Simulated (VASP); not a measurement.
**NaBi under changes of volume**

One of the cells (28.783 Å³/atom); the others are scaled copies at fixed shape and fractional positions:

```xyz
2
Lattice="3.4278 0.0000 0.0000 0.0000 3.4278 0.0000 0.0000 0.0000 4.8994" Properties=species:S:1:pos:R:3 pbc="T T T"
Bi    0.0000    0.0000    0.0000
Na    1.7139    1.7139    2.4497
```


```yaml
Program: VASP 6.6.1
Functional: PBE
Potentials_or_basis: VASP PAW PBE potentials, release 64 (Bi_d, Na_pv)
Cutoff: 520 eV
k_mesh: 8 × 8 × 6
Occupations: fermi-dirac, width 0.05 eV
Spin: no spin polarisation
```

```tsv
volume (Å³/atom)	energy over the lowest point (meV/atom)	pressure (GPa)
26.525	22.83	3.2
27.090	12.98	2.3
27.654	?	?
28.783	0.00	0.2
29.347	0.29	-0.4
29.911	2.52	-0.9
```

Task: What does the run at 27.654 Å³/atom give?

Result: Energy over the lowest point 6.08 meV/atom; pressure 1.5 GPa.

Worked out: A Birch-Murnaghan fit of order 3 (a polynomial in V^(-2/3)) to the other rows has its minimum at 28.98 Å³/atom with B0 = V·E''(V) = 30 GPa and B' = 4.4 at fixed shape and positions, which overstates the stiffness. It gives 6.09 meV/atom at 27.654 Å³/atom, against the run's 6.08, and -dE/dV = 1.6 GPa, against 1.5.

Energies are extrapolated to zero smearing.

Cost: 6 timed runs behind this (PBE equation of state; inputs of 2 atoms) needed 28 to 43 s of wall time each (median 39 s), on one MPI rank of Intel Xeon Platinum 8559C (Emerald Rapids). Launch command: `mpirun -np 1 vasp_std > vasp.out`. The hosts were shared with other jobs, which can slow a run.
